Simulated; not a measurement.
## 25Mg NMR of the central transition in RbMgCO₃F

Cell: a Materials Project structure (computed, not necessarily an observed phase), atoms as given.

```cif
data_RbMgCO3F
_symmetry_space_group_name_H-M 'P-62m'
_symmetry_Int_Tables_number 189
_cell_length_a 9.1729
_cell_length_b 9.1729
_cell_length_c 4.0178
_cell_angle_alpha 90.000
_cell_angle_beta 90.000
_cell_angle_gamma 120.000
loop_
_atom_site_label
_atom_site_type_symbol
_atom_site_symmetry_multiplicity
_atom_site_Wyckoff_symbol
_atom_site_fract_x
_atom_site_fract_y
_atom_site_fract_z
Rb Rb 3 f 0.0000 0.3825 0.0000
Mg Mg 3 g 0.0000 0.7188 0.5000
C7 C 2 d 0.6667 0.3333 0.5000
C9 C 1 b 0.0000 0.0000 0.5000
O10 O 6 k 0.7990 0.4823 0.5000
O16 O 3 g 0.0000 0.1415 0.5000
F F 3 f 0.7211 0.0000 0.0000
```

One atom of each set is listed.

All values are calculated (DFT, r2SCAN, plane waves and PAW, scalar-relativistic, 500 eV cutoff, Γ-centred 3×3×6 k-points, Fermi–Dirac smearing 0.02 eV), not measured.

25Mg has I = 5/2 and Q = 199.4 mb (Pyykkö 2018); at 23.5 T its Larmor frequency is ν₀ = 61.3 MHz. Only the quadrupole interaction is simulated: positions count from each site's isotropic chemical shift, and J coupling is left out, as are shift anisotropy and dipolar coupling, which fast spinning averages.

(1) Simulate the second-order pattern (fast magic-angle spinning, Gaussian broadening 0.2 kHz) of site Mg (2 F at 2.01 Å, 4 O at 2.03–2.23 Å).

Answers

(1) The calculation gives C_Q = -4.70 MHz and η = 0.27, so ν_Q = 0.705 MHz and the centre of gravity lies at -36.2 ppm (-2.22 kHz).

offset (kHz), height and a bar:
```
   -5.744          0 
   -5.599          1 
   -5.454          4 #
   -5.308          7 ##
   -5.163          8 ##
   -5.018          8 ##
   -4.873          8 ##
   -4.728          8 ##
   -4.582          8 ###
   -4.437          9 ###
   -4.292          9 ###
   -4.147          9 ###
   -4.001         12 ###
   -3.856         25 ########
   -3.711         39 ############
   -3.566         45 ##############
   -3.421         53 ################
   -3.275         69 #####################
   -3.130         92 ###########################
   -2.985         81 ########################
   -2.840         67 ####################
   -2.695         61 ##################
   -2.549         59 ##################
   -2.404         57 #################
   -2.259         57 #################
   -2.114         57 #################
   -1.969         59 ##################
   -1.823         61 ##################
   -1.678         65 ###################
   -1.533         72 ######################
   -1.388         87 ##########################
   -1.243        100 ##############################
   -1.097         84 #########################
   -0.952         70 #####################
   -0.807         62 ###################
   -0.662         57 #################
   -0.517         46 ##############
   -0.371         18 #####
   -0.226          1 
   -0.081          0
```

At this cell the principal stresses reach 6 GPa in size with r2SCAN, which can matter for small gradients. The largest force is 0.8 eV/Å, so the atoms aren't at the calculated equilibrium and relaxing them would move these values.

Time and hardware: the run behind this (21 atoms in its input) took 84 s of wall time on one thread of Arm Neoverse V2. The command was `dft run input.yaml --threads 1 --pin off --max-ram 2560MiB --backend cpu --events-out ev --progress --plain --runs-dir out`. The host was shared with other jobs. The program was a development build.
